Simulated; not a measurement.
Input for the program (plane-wave DFT, PAW):

```yaml
crystal:
  lattice:
    - [6.645048517, 0.0, 0.0]
    - [-1.6612621293, 5.0957603402, 0.0]
    - [0.0, 0.0, 24.6510755558]
  atoms:
    - { symbol: P, position: [0.4468098303, 0.7872393211, 0.344812541] }
    - { symbol: P, position: [0.9468098303, 0.7872393211, 0.344812541] }
    - { symbol: P, position: [0.1968098303, 0.7872393211, 0.4050213951] }
    - { symbol: P, position: [0.6968098303, 0.7872393211, 0.4050213951] }
    - { symbol: P, position: [0.3031901697, 0.2127606789, 0.4293293916] }
    - { symbol: P, position: [0.8031901697, 0.2127606789, 0.4293293916] }
    - { symbol: P, position: [0.0479243646, 0.1918002982, 0.489841087] }
    - { symbol: P, position: [0.5479243646, 0.1918002982, 0.489841087] }
    - { symbol: P, position: [0.4397086445, 0.7619895458, 0.5041806565] }
    - { symbol: P, position: [0.9397086445, 0.7619895458, 0.5041806565] }
    - { symbol: P, position: [0.1711707101, 0.6886724953, 0.5599650811] }
    - { symbol: P, position: [0.6711707101, 0.6886724953, 0.5599650811] }
    - { symbol: S, position: [0.5754580616, 0.2842648577, 0.567567617] }
basis:
  ecutwfc: 420
kpoints:
  mp_grid: { grid: [5, 6, 1] }
hamiltonian:
  xc: pbe
  dispersion: d3bj
scf:
  occupations: { method: gaussian, width: 0.1 }
output:
  forces: true
  eigenvalues: true
  write_density: true
  write_potential: true
  elf: true
  volumetric_format: npy
relax:
  adjacent_minimum: "off"
  f_tol: 0.02
  max_steps: 70
  constraints: [{ sites: [0, 1, 2, 3, 4, 5] }]
efield:
  axis: 3
  dipole_correction: true
  ramp_width: 0.04
```

Command:
```bash
dft run input.yaml --threads 4 --pin off --max-ram 10240MiB --backend cpu --events-out ev --progress --plain --runs-dir out
```

Method: DFT PBE+D3(BJ), scalar-relativistic, plane waves, PAW.

From the run's log, abridged (iterations and final results):

```
SCF iter   1: F=—  HF=-9970.556768 eV  |F-HF|=—  |Δ(HF+E_count)|=         —  Δρ=2.97e-3  dr2=1.17e-1  ethr=1.77e-3  p=0.167 e·Å  D=3.62e-2 V/Å  ΔV_dip=-0.89 eV  dr2_dipole=9.06e-5  V_vac-E_F(+/−)=4.67/5.56 eV  ⟨swp⟩=11.9  Hψ=5014  notcnv=0  defer=1
efield: sawtooth ramp at fractional position 0.9362 (placed from the atoms, in the widest stretch of the axis that holds none; the zero of the levels goes with the place), width 0.0400; the density the first Hamiltonian is built on has a dipole p = 0.167 e·Å; the dipole correction subtracts the counter field D = 3.62e-2 V/Å, which shifts the + side's vacuum level by -0.89 eV against the − side's; the planar-averaged density in the ramp window peaks in size at 1.1e-6 e/Å³
SCF iter   2: F=—  HF=-9970.546765 eV  |F-HF|=—  |Δ(HF+E_count)|=   1.00e-2  Δρ=1.69e-3  dr2=1.13e-1  ethr=1.77e-4  p=0.135 e·Å  D=2.93e-2 V/Å  ΔV_dip=-0.72 eV  dr2_dipole=1.52e-2  V_vac-E_F(+/−)=4.46/5.19 eV  ⟨swp⟩=2.1  Hψ=1414  notcnv=0  defer=105
SCF iter   3: F=—  HF=-9970.532074 eV  |F-HF|=—  |Δ(HF+E_count)|=   1.47e-2  Δρ=5.19e-4  dr2=1.10e-2  ethr=1.71e-4  p=0.155 e·Å  D=3.37e-2 V/Å  ΔV_dip=-0.83 eV  dr2_dipole=1.40e-3  V_vac-E_F(+/−)=4.48/5.31 eV  ⟨swp⟩=2.1  Hψ=953  notcnv=0  defer=105
SCF iter   4: F=—  HF=-9970.530753 eV  |F-HF|=—  |Δ(HF+E_count)|=   1.32e-3  Δρ=1.68e-4  dr2=6.62e-4  ethr=1.67e-5  p=0.151 e·Å  D=3.28e-2 V/Å  ΔV_dip=-0.81 eV  dr2_dipole=1.89e-6  V_vac-E_F(+/−)=4.47/5.28 eV  ⟨swp⟩=2.2  Hψ=1139  notcnv=0  defer=105
SCF iter   5: F=—  HF=-9970.530660 eV  |F-HF|=—  |Δ(HF+E_count)|=   9.34e-5  Δρ=6.16e-5  dr2=1.23e-4  ethr=1.00e-6  p=0.150 e·Å  D=3.24e-2 V/Å  ΔV_dip=-0.80 eV  dr2_dipole=1.47e-5  V_vac-E_F(+/−)=4.48/5.28 eV  ⟨swp⟩=2.1  Hψ=1228  notcnv=0  defer=10
SCF iter   6: F=-9970.530646 eV  HF=-9970.530649 eV  |F-HF|=3.14e-6  |Δ(HF+E_count)|=   1.06e-5  Δρ=2.20e-5  dr2=8.53e-6  ethr=1.52e-8  p=0.150 e·Å  D=3.25e-2 V/Å  ΔV_dip=-0.80 eV  dr2_dipole=3.59e-9  V_vac-E_F(+/−)=4.48/5.28 eV  ⟨swp⟩=22.8  Hψ=9192  notcnv=0
SCF iter   7: F=-9970.530650 eV  HF=-9970.530651 eV  |F-HF|=5.62e-7  |Δ(HF+E_count)|=   1.21e-6  Δρ=8.08e-6  dr2=1.39e-6  ethr=1.29e-8  p=0.150 e·Å  D=3.25e-2 V/Å  ΔV_dip=-0.80 eV  dr2_dipole=1.46e-7  V_vac-E_F(+/−)=4.48/5.28 eV  ⟨swp⟩=12.5  Hψ=6848  notcnv=0
SCF 1 converged in 7 iterations: F = -9970.530650 eV  dr2 = 1.39e-6
relax step   1: F+E_penalty+E_count = -9970.53065002 eV  Δ(F+E_penalty+E_count) = +0.000e0 eV  max|allowed force component| = 2.468e0 eV/Å  Δτ_max = 0.0000 Å  (7 SCF iters, dr2 threshold 1.00e-5 eV, accepted)
Initial density: handed on by an earlier stage of this run
Initial wavefunctions: those handed on with the density
SCF iter   1: F=—  HF=-9971.142513 eV  |F-HF|=—  |Δ(HF+E_count)|=         —  Δρ=4.85e-3  dr2=1.99e-1  ethr=2.93e-4  p=0.150 e·Å  D=3.25e-2 V/Å  ΔV_dip=-0.80 eV  dr2_dipole=9.20e-3  V_vac-E_F(+/−)=4.49/5.29 eV  ⟨swp⟩=1.8  Hψ=3805  notcnv=0  defer=84
efield: sawtooth ramp at fractional position 0.9362 (handed on by an earlier solve), width 0.0400; the density the first Hamiltonian is built on has a dipole p = 0.150 e·Å; the dipole correction subtracts the counter field D = 3.25e-2 V/Å, which shifts the + side's vacuum level by -0.80 eV against the − side's; the planar-averaged density in the ramp window peaks in size at 2.4e-7 e/Å³
SCF iter   2: F=—  HF=-9971.137034 eV  |F-HF|=—  |Δ(HF+E_count)|=   5.48e-3  Δρ=2.57e-3  dr2=1.50e-1  ethr=2.93e-4  p=0.110 e·Å  D=2.39e-2 V/Å  ΔV_dip=-0.59 eV  dr2_dipole=1.36e-2  V_vac-E_F(+/−)=4.68/5.27 eV  ⟨swp⟩=2.5  Hψ=1282  notcnv=0  defer=84
SCF iter   3: F=—  HF=-9971.103935 eV  |F-HF|=—  |Δ(HF+E_count)|=   3.31e-2  Δρ=7.34e-4  dr2=1.56e-2  ethr=2.27e-4  p=0.148 e·Å  D=3.20e-2 V/Å  ΔV_dip=-0.79 eV  dr2_dipole=2.01e-3  V_vac-E_F(+/−)=4.49/5.28 eV  ⟨swp⟩=2.1  Hψ=1176  notcnv=0  defer=84
SCF iter   4: F=—  HF=-9971.101218 eV  |F-HF|=—  |Δ(HF+E_count)|=   2.72e-3  Δρ=1.79e-4  dr2=5.68e-4  ethr=2.36e-5  p=0.135 e·Å  D=2.93e-2 V/Å  ΔV_dip=-0.72 eV  dr2_dipole=1.46e-6  V_vac-E_F(+/−)=4.56/5.28 eV  ⟨swp⟩=2.2  Hψ=1144  notcnv=0  defer=106
SCF iter   5: F=—  HF=-9971.101083 eV  |F-HF|=—  |Δ(HF+E_count)|=   1.35e-4  Δρ=5.15e-5  dr2=5.21e-5  ethr=8.61e-7  p=0.137 e·Å  D=2.98e-2 V/Å  ΔV_dip=-0.73 eV  dr2_dipole=8.03e-6  V_vac-E_F(+/−)=4.55/5.28 eV  ⟨swp⟩=2.8  Hψ=1316  notcnv=0  defer=106
SCF iter   6: F=-9971.101077 eV  HF=-9971.101083 eV  |F-HF|=6.35e-6  |Δ(HF+E_count)|=   3.12e-7  Δρ=2.17e-5  dr2=9.73e-6  ethr=7.90e-8  p=0.137 e·Å  D=2.97e-2 V/Å  ΔV_dip=-0.73 eV  dr2_dipole=2.55e-7  V_vac-E_F(+/−)=4.55/5.28 eV  ⟨swp⟩=24.0  Hψ=9504  notcnv=0
SCF 2 converged in 6 iterations: F = -9971.101077 eV  dr2 = 9.73e-6
relax step   2: F+E_penalty+E_count = -9971.10107700 eV  Δ(F+E_penalty+E_count) = -5.704e-1 eV  max|allowed force component| = 6.006e-1 eV/Å  Δτ_max = 0.1974 Å  (6 SCF iters, dr2 threshold 1.00e-4 eV, accepted)
SCF iter   1: F=—  HF=-9971.161466 eV  |F-HF|=—  |Δ(HF+E_count)|=         —  Δρ=2.68e-3  dr2=4.78e-2  ethr=8.89e-4  p=0.137 e·Å  D=2.97e-2 V/Å  ΔV_dip=-0.73 eV  dr2_dipole=4.19e-3  V_vac-E_F(+/−)=4.56/5.30 eV  ⟨swp⟩=5.7  Hψ=2323  notcnv=0  defer=96
efield: sawtooth ramp at fractional position 0.9362 (handed on by an earlier solve), width 0.0400; the density the first Hamiltonian is built on has a dipole p = 0.137 e·Å; the dipole correction subtracts the counter field D = 2.97e-2 V/Å, which shifts the + side's vacuum level by -0.73 eV against the − side's; the planar-averaged density in the ramp window peaks in size at 1.8e-7 e/Å³
SCF iter   2: F=—  HF=-9971.159946 eV  |F-HF|=—  |Δ(HF+E_count)|=   1.52e-3  Δρ=8.07e-4  dr2=2.34e-2  ethr=7.24e-5  p=0.119 e·Å  D=2.58e-2 V/Å  ΔV_dip=-0.64 eV  dr2_dipole=3.21e-3  V_vac-E_F(+/−)=4.64/5.28 eV  ⟨swp⟩=2.3  Hψ=1405  notcnv=0  defer=96
SCF iter   3: F=—  HF=-9971.156941 eV  |F-HF|=—  |Δ(HF+E_count)|=   3.01e-3  Δρ=3.82e-4  dr2=6.25e-3  ethr=3.54e-5  p=0.135 e·Å  D=2.92e-2 V/Å  ΔV_dip=-0.72 eV  dr2_dipole=1.15e-3  V_vac-E_F(+/−)=4.57/5.29 eV  ⟨swp⟩=2.0  Hψ=1043  notcnv=0  defer=96
SCF iter   4: F=—  HF=-9971.156006 eV  |F-HF|=—  |Δ(HF+E_count)|=   9.34e-4  Δρ=1.15e-4  dr2=4.76e-4  ethr=9.47e-6  p=0.129 e·Å  D=2.81e-2 V/Å  ΔV_dip=-0.69 eV  dr2_dipole=7.27e-5  V_vac-E_F(+/−)=4.59/5.29 eV  ⟨swp⟩=2.7  Hψ=1174  notcnv=0  defer=96
SCF iter   5: F=—  HF=-9971.155936 eV  |F-HF|=—  |Δ(HF+E_count)|=   7.03e-5  Δρ=2.81e-5  dr2=2.53e-5  ethr=7.21e-7  p=0.129 e·Å  D=2.79e-2 V/Å  ΔV_dip=-0.69 eV  dr2_dipole=4.35e-6  V_vac-E_F(+/−)=4.60/5.28 eV  ⟨swp⟩=2.6  Hψ=1195  notcnv=0  defer=96
SCF iter   6: F=-9971.155931 eV  HF=-9971.155933 eV  |F-HF|=1.69e-6  |Δ(HF+E_count)|=   3.03e-6  Δρ=7.51e-6  dr2=1.99e-6  ethr=3.42e-8  p=0.128 e·Å  D=2.78e-2 V/Å  ΔV_dip=-0.69 eV  dr2_dipole=3.86e-7  V_vac-E_F(+/−)=4.60/5.28 eV  ⟨swp⟩=24.4  Hψ=9214  notcnv=0
SCF 3 converged in 6 iterations: F = -9971.155931 eV  dr2 = 1.99e-6
  Residual-converged pass: ⟨swp⟩=1.1  Hψ=806  notcnv=0  max |occ|·‖R‖ = 7.1e-9 eV (tolerance 1.0e-8 eV) dr2=1.99e-6  dr2_onsite=8.28e-9  max |Δocc| = 2.2e-11
   ...
SCF iter   7: F=—  HF=-9971.168708 eV  |F-HF|=—  |Δ(HF+E_count)|=   1.45e-7  Δρ=3.04e-6  dr2=1.04e-7  ethr=3.51e-9  p=0.125 e·Å  D=2.72e-2 V/Å  ΔV_dip=-0.67 eV  dr2_dipole=6.60e-9  V_vac-E_F(+/−)=4.64/5.30 eV  ⟨swp⟩=2.3  Hψ=1199  notcnv=0  defer=100
SCF iter   8: F=-9971.168708 eV  HF=-9971.168708 eV  |F-HF|=3.12e-8  |Δ(HF+E_count)|=   1.29e-7  Δρ=1.09e-6  dr2=1.49e-8  ethr=1.52e-10  p=0.125 e·Å  D=2.72e-2 V/Å  ΔV_dip=-0.67 eV  dr2_dipole=3.39e-10  V_vac-E_F(+/−)=4.64/5.30 eV  ⟨swp⟩=22.5  Hψ=7471  notcnv=0
SCF 6 converged in 8 iterations: F = -9971.168708 eV  dr2 = 1.49e-8
relax step   6: F+E_penalty+E_count = -9971.16870812 eV  Δ(F+E_penalty+E_count) = -1.114e-2 eV  max|allowed force component| = 8.119e-2 eV/Å  Δτ_max = 0.0924 Å  (8 SCF iters, accepted)
SCF iter   1: F=—  HF=-9971.172610 eV  |F-HF|=—  |Δ(HF+E_count)|=         —  Δρ=1.18e-3  dr2=1.02e-2  ethr=9.15e-5  p=0.125 e·Å  D=2.72e-2 V/Å  ΔV_dip=-0.67 eV  dr2_dipole=7.82e-4  V_vac-E_F(+/−)=4.63/5.30 eV  ⟨swp⟩=3.2  Hψ=2053  notcnv=0  defer=100
efield: sawtooth ramp at fractional position 0.9362 (handed on by an earlier solve), width 0.0400; the density the first Hamiltonian is built on has a dipole p = 0.125 e·Å; the dipole correction subtracts the counter field D = 2.72e-2 V/Å, which shifts the + side's vacuum level by -0.67 eV against the − side's; the planar-averaged density in the ramp window peaks in size at 6.2e-8 e/Å³
SCF iter   2: F=—  HF=-9971.172257 eV  |F-HF|=—  |Δ(HF+E_count)|=   3.53e-4  Δρ=4.17e-4  dr2=7.02e-3  ethr=1.55e-5  p=0.132 e·Å  D=2.87e-2 V/Å  ΔV_dip=-0.71 eV  dr2_dipole=1.22e-3  V_vac-E_F(+/−)=4.60/5.31 eV  ⟨swp⟩=2.0  Hψ=1313  notcnv=0  defer=100
SCF iter   3: F=—  HF=-9971.171444 eV  |F-HF|=—  |Δ(HF+E_count)|=   8.13e-4  Δρ=1.70e-4  dr2=1.58e-3  ethr=1.06e-5  p=0.123 e·Å  D=2.67e-2 V/Å  ΔV_dip=-0.66 eV  dr2_dipole=3.19e-4  V_vac-E_F(+/−)=4.64/5.30 eV  ⟨swp⟩=2.2  Hψ=991  notcnv=0  defer=100
SCF iter   4: F=—  HF=-9971.171295 eV  |F-HF|=—  |Δ(HF+E_count)|=   1.49e-4  Δρ=5.28e-5  dr2=6.61e-5  ethr=2.39e-6  p=0.126 e·Å  D=2.73e-2 V/Å  ΔV_dip=-0.67 eV  dr2_dipole=6.47e-6  V_vac-E_F(+/−)=4.63/5.30 eV  ⟨swp⟩=2.3  Hψ=998  notcnv=0  defer=100
SCF iter   5: F=—  HF=-9971.171279 eV  |F-HF|=—  |Δ(HF+E_count)|=   1.59e-5  Δρ=1.40e-5  dr2=6.21e-6  ethr=1.00e-7  p=0.126 e·Å  D=2.74e-2 V/Å  ΔV_dip=-0.67 eV  dr2_dipole=8.41e-7  V_vac-E_F(+/−)=4.63/5.30 eV  ⟨swp⟩=2.1  Hψ=1122  notcnv=0  defer=100
SCF iter   6: F=-9971.171279 eV  HF=-9971.171279 eV  |F-HF|=5.60e-9  |Δ(HF+E_count)|=   3.18e-8  Δρ=3.45e-6  dr2=2.56e-7  ethr=3.09e-9  p=0.126 e·Å  D=2.74e-2 V/Å  ΔV_dip=-0.68 eV  dr2_dipole=4.43e-8  V_vac-E_F(+/−)=4.63/5.30 eV  ⟨swp⟩=22.1  Hψ=8046  notcnv=0
SCF 7 converged in 6 iterations: F = -9971.171279 eV  dr2 = 2.56e-7
relax step   7: F+E_penalty+E_count = -9971.17127880 eV  Δ(F+E_penalty+E_count) = -2.571e-3 eV  max|allowed force component| = 5.592e-2 eV/Å  Δτ_max = 0.0408 Å  (6 SCF iters, dr2 threshold 2.04e-6 eV, accepted)
SCF iter   1: F=—  HF=-9971.172064 eV  |F-HF|=—  |Δ(HF+E_count)|=         —  Δρ=3.88e-4  dr2=9.07e-4  ethr=1.63e-5  p=0.126 e·Å  D=2.74e-2 V/Å  ΔV_dip=-0.68 eV  dr2_dipole=3.91e-5  V_vac-E_F(+/−)=4.63/5.30 eV  ⟨swp⟩=3.9  Hψ=1984  notcnv=0  defer=100
efield: sawtooth ramp at fractional position 0.9362 (handed on by an earlier solve), width 0.0400; the density the first Hamiltonian is built on has a dipole p = 0.126 e·Å; the dipole correction subtracts the counter field D = 2.74e-2 V/Å, which shifts the + side's vacuum level by -0.68 eV against the − side's; the planar-averaged density in the ramp window peaks in size at 1.1e-7 e/Å³
SCF iter   2: F=—  HF=-9971.172046 eV  |F-HF|=—  |Δ(HF+E_count)|=   1.72e-5  Δρ=1.17e-4  dr2=3.68e-4  ethr=1.37e-6  p=0.125 e·Å  D=2.72e-2 V/Å  ΔV_dip=-0.67 eV  dr2_dipole=3.18e-5  V_vac-E_F(+/−)=4.63/5.30 eV  ⟨swp⟩=2.1  Hψ=1357  notcnv=0  defer=100
SCF iter   3: F=—  HF=-9971.171998 eV  |F-HF|=—  |Δ(HF+E_count)|=   4.83e-5  Δρ=5.37e-5  dr2=1.22e-4  ethr=5.57e-7  p=0.127 e·Å  D=2.75e-2 V/Å  ΔV_dip=-0.68 eV  dr2_dipole=1.69e-5  V_vac-E_F(+/−)=4.63/5.30 eV  ⟨swp⟩=2.0  Hψ=1073  notcnv=0  defer=100
SCF iter   4: F=—  HF=-9971.171981 eV  |F-HF|=—  |Δ(HF+E_count)|=   1.71e-5  Δρ=1.79e-5  dr2=6.92e-6  ethr=1.85e-7  p=0.126 e·Å  D=2.73e-2 V/Å  ΔV_dip=-0.67 eV  dr2_dipole=4.17e-7  V_vac-E_F(+/−)=4.63/5.30 eV  ⟨swp⟩=2.2  Hψ=984  notcnv=0  defer=100
SCF iter   5: F=-9971.171979 eV  HF=-9971.171979 eV  |F-HF|=7.02e-7  |Δ(HF+E_count)|=   1.47e-6  Δρ=4.64e-6  dr2=7.60e-7  ethr=1.47e-9  p=0.126 e·Å  D=2.73e-2 V/Å  ΔV_dip=-0.67 eV  dr2_dipole=1.23e-7  V_vac-E_F(+/−)=4.63/5.30 eV  ⟨swp⟩=19.8  Hψ=8198  notcnv=0
SCF 8 converged in 5 iterations: F = -9971.171979 eV  dr2 = 7.60e-7
relax step   8: F+E_penalty+E_count = -9971.17197872 eV  Δ(F+E_penalty+E_count) = -6.999e-4 eV  max|allowed force component| = 1.223e-2 eV/Å  Δτ_max = 0.0164 Å  (5 SCF iters, dr2 threshold 9.68e-7 eV, accepted)
SCF iter   1: F=—  HF=-9971.171935 eV  |F-HF|=—  |Δ(HF+E_count)|=         —  Δρ=4.63e-6  dr2=7.59e-7  ethr=1.15e-9  p=0.126 e·Å  D=2.73e-2 V/Å  ΔV_dip=-0.67 eV  dr2_dipole=1.22e-7  V_vac-E_F(+/−)=4.63/5.30 eV  ⟨swp⟩=1.0  Hψ=1856  notcnv=0
efield: sawtooth ramp at fractional position 0.9362 (handed on by an earlier solve), width 0.0400; the density the first Hamiltonian is built on has a dipole p = 0.126 e·Å; the dipole correction subtracts the counter field D = 2.73e-2 V/Å, which shifts the + side's vacuum level by -0.67 eV against the − side's; the planar-averaged density in the ramp window peaks in size at 1.0e-7 e/Å³
SCF iter   2: F=—  HF=-9971.171980 eV  |F-HF|=—  |Δ(HF+E_count)|=   4.50e-5  Δρ=5.43e-6  dr2=1.54e-6  ethr=1.15e-9  p=0.126 e·Å  D=2.73e-2 V/Å  ΔV_dip=-0.67 eV  dr2_dipole=2.10e-7  V_vac-E_F(+/−)=4.63/5.30 eV  ⟨swp⟩=2.0  Hψ=1097  notcnv=0
SCF iter   3: F=-9971.171979 eV  HF=-9971.171979 eV  |F-HF|=3.94e-8  |Δ(HF+E_count)|=   1.82e-7  Δρ=1.14e-6  dr2=4.61e-8  ethr=1.52e-10  p=0.126 e·Å  D=2.73e-2 V/Å  ΔV_dip=-0.67 eV  dr2_dipole=6.30e-9  V_vac-E_F(+/−)=4.63/5.30 eV  ⟨swp⟩=9.4  Hψ=6169  notcnv=0
SCF 9 converged in 3 iterations: F = -9971.171979 eV  dr2 = 4.61e-8
relax step   9: F+E_penalty+E_count = -9971.17197939 eV  Δ(F+E_penalty+E_count) = -6.609e-7 eV  max|allowed force component| = 1.221e-2 eV/Å  Δτ_max = 0.0000 Å  (3 SCF iters, accepted)
WARN: The output density's exchange-correlation potential varies sharply where the density is thin. Do not read a vacuum level from v_tot or v_xc, or from such a field of the output density. On a cell that repeats whose density bears no net charge and no dipole along the vacuum's axis use v_es (v_loc + v_h of the components); under efield.dipole_correction with no amplitude use v_es + v_field, which holds any external_charges[].barrier, or the levels of the report's work_function block, which leave it out; under a non-zero efield.amplitude the vacuum is tilted and has no level; on a cell that repeats and bears such a dipole with no correction it is tilted too, and efield.dipole_correction wi ...
SCF converged after 3 iterations
Free energy (F): -9971.171979 eV
Harris-Foulkes:  -9971.171979 eV  (|F-HF|=3.94e-8)
Internal energy: -9971.155903 eV  (E = F + TS)
E sigma→0 (E₀):  -9971.163941 eV
Entropy (-TS):   -0.016077 eV (-1.237 meV/atom)
Fermi energy:    -1.346664 eV
Dipole field:    D = 0.027263 V/Å  (p = 0.125762 e·Å, saw-weighted, corrected)
Work function:   Φ+ = 4.6311 eV   Φ− = 5.3031 eV
Levels:          The Fermi level and band energies are counted from a zero that moves with the ramp; work functions are not
--- Per-component energies (eV) ---
  E_band       = -516.268894
  E_kinetic    = 945.416429
  E_local      = -26798.895643  (includes V_loc(G=0)·N_el)
  E_nonlocal   = 434.658271
  E_hartree    = 12904.215491
  E_xc         = -830.268995
  E_vxc        = -810.368310  (∫ρ·V_xc dr)
  E_paw        = -7431.985839  (= ΣΔE_a)
  E_vpaw       = -95.155704  (= ΣTr[D̂ρ^β])
  E_aug_tail   = 0.000040  (compensation charges beyond the density's cutoff)
  E_efield     = 0.001714  (sawtooth field / dipole correction)
  E_vefield    = -0.363217  (∫n·V_field dr)
  E_ewald      = 10809.360746
  E_disp       = -3.658119  (pairwise vdW)
  E_smearing   = -0.016077  (= −TS)
--- Forces (eV/Å), atoms counted from 1 ---
  atom   1  P     -0.01535354    -0.20001772     0.94037994
  atom   2  P     -0.00436309     0.15740558     1.01399422
  atom   3  P      0.09272357    -0.10769024    -1.22269438
  atom   4  P     -0.05663047    -0.16114045    -1.33304752
  atom   5  P     -0.49388122     0.06800516     0.38031419
  atom   6  P      0.47143624     0.24564502     0.22799177
  atom   7  P      0.00005294    -0.00890390     0.00082090
  atom   8  P     -0.00043106     0.00085558    -0.00002937
  atom   9  P      0.00797607     0.00119700    -0.00979507
  atom  10  P     -0.01198825     0.00325001    -0.01006699
  atom  11  P      0.00435170     0.00136048     0.01220855
  atom  12  P      0.00189992    -0.00190532     0.00681087
  atom  13  S      0.00420422     0.00194704    -0.00681670
--- Band table (eV; the first three rows and the last of 16) ---
  k-point 0: bands = ["-17.6886", "-16.0874", "-14.7891", "-14.2254", "-13.9365", "-13.7194", "-12.0912", "-11.5565", "-11.3570", "-11.0091", "-10.5562", "-9.5578", "-8.4170", "-7.7141", "-7.1022", "-6.8839", "-6.7418", "-6.3551", "-6.1294", "-5.5465", "-5.0803", "-4.7892", "-4.7693", "-4.2841", "-4.1282", "-3.8796", "-3.6360", "-3.4499", "-3.3215", "-3.2267", "-2.5735", "-2.0038", "-1.7014", "-0.7547", "-0.5781", "0.0423", "0.2707", "0.4543", "0.7460", "0.9840", "1.0111", "1.2642", "1.4505", "1.4856", "1.9106", "2.1434"]
  k-point 1: bands = ["-17.5922", "-16.1182", "-14.8888", "-14.1931", "-13.9843", "-13.7954", "-12.0971", "-11.6551", "-11.3635", "-10.9419", "-10.4828", "-9.8162", "-8.0332", "-7.7722", "-7.0850", "-6.9754", "-6.5902", "-6.3111", "-5.8936", "-5.6036", "-5.2174", "-4.9259", "-4.4531", "-4.3008", "-4.0178", "-3.7806", "-3.6124", "-3.4677", "-3.4077", "-3.2423", "-2.4793", "-2.0743", "-1.5535", "-0.9652", "-0.2762", "-0.0308", "0.2590", "0.4673", "0.5950", "0.8880", "1.1313", "1.2826", "1.4891", "1.7072", "1.7653", "1.8805"]
  k-point 2: bands = ["-17.3329", "-16.2932", "-15.0007", "-14.2775", "-14.0610", "-13.8251", "-12.1510", "-11.6766", "-11.3606", "-10.9386", "-10.4990", "-10.0240", "-8.2244", "-7.1669", "-7.0901", "-6.7971", "-6.4726", "-6.2392", "-5.8098", "-5.4357", "-5.1744", "-4.7636", "-4.4167", "-4.1678", "-3.9917", "-3.7869", "-3.5829", "-3.4200", "-3.3088", "-3.0758", "-2.5647", "-2.0179", "-1.5146", "-1.1690", "-0.2224", "-0.0604", "0.2459", "0.3319", "0.5062", "0.5944", "0.8559", "1.1867", "1.2924", "1.5962", "1.7936", "1.9266"]
  k-point 15: bands = ["-17.4539", "-15.9695", "-15.4933", "-14.3790", "-13.9620", "-13.5066", "-13.0861", "-11.3723", "-10.9069", "-9.9968", "-9.5292", "-8.9125", "-8.1642", "-7.9388", "-7.6824", "-7.4784", "-7.0126", "-6.5463", "-6.1681", "-5.8992", "-5.7300", "-5.3313", "-4.9866", "-4.6382", "-4.3961", "-3.9085", "-3.7488", "-3.3606", "-3.1002", "-2.8610", "-2.6988", "-1.8992", "-1.6556", "-0.9686", "-0.4884", "0.1914", "0.3876", "0.9182", "1.0669", "1.4164", "1.5804", "1.7050", "1.8609", "2.2396", "2.3632", "2.7028"]
--- Relaxed structure (9 steps of the walk, 8 accepted, 0 SCFs on fresh bases) ---
  F+E_penalty+E_count = -9971.17197939 eV   max|allowed force component| = 1.221e-2 eV/Å
  atoms:
    - { symbol: P, position: [0.4468098303, 0.7872393211, 0.344812541] }
    - { symbol: P, position: [0.94680983, 0.7872393211, 0.344812541] }
    - { symbol: P, position: [0.1968098303, 0.7872393211, 0.4050213951] }
    - { symbol: P, position: [0.69680983, 0.7872393211, 0.4050213951] }
    - { symbol: P, position: [0.3031901697, 0.2127606789, 0.4293293916] }
    - { symbol: P, position: [0.80319016, 0.2127606789, 0.4293293916] }
    - { symbol: P, position: [0.03997514, 0.16543462, 0.49106246] }
    - { symbol: P, position: [0.53634607, 0.13953357, 0.48702833] }
    - { symbol: P, position: [0.41977056, 0.71022291, 0.49932593] }
    - { symbol: P, position: [0.94574464, 0.73110939, 0.49755049] }
    - { symbol: P, position: [0.17305092, 0.69413545, 0.55848424] }
    - { symbol: P, position: [0.68170839, 0.70104504, 0.55778513] }
    - { symbol: S, position: [0.57585913, 0.28628284, 0.56771510] }
```

The relaxation met its thresholds.

It took 2.1 min on 4 threads of Intel(R) Xeon(R) Platinum 8375C CPU @ 2.90GHz (Ice Lake), on a shared host, peak memory 1.5 GiB.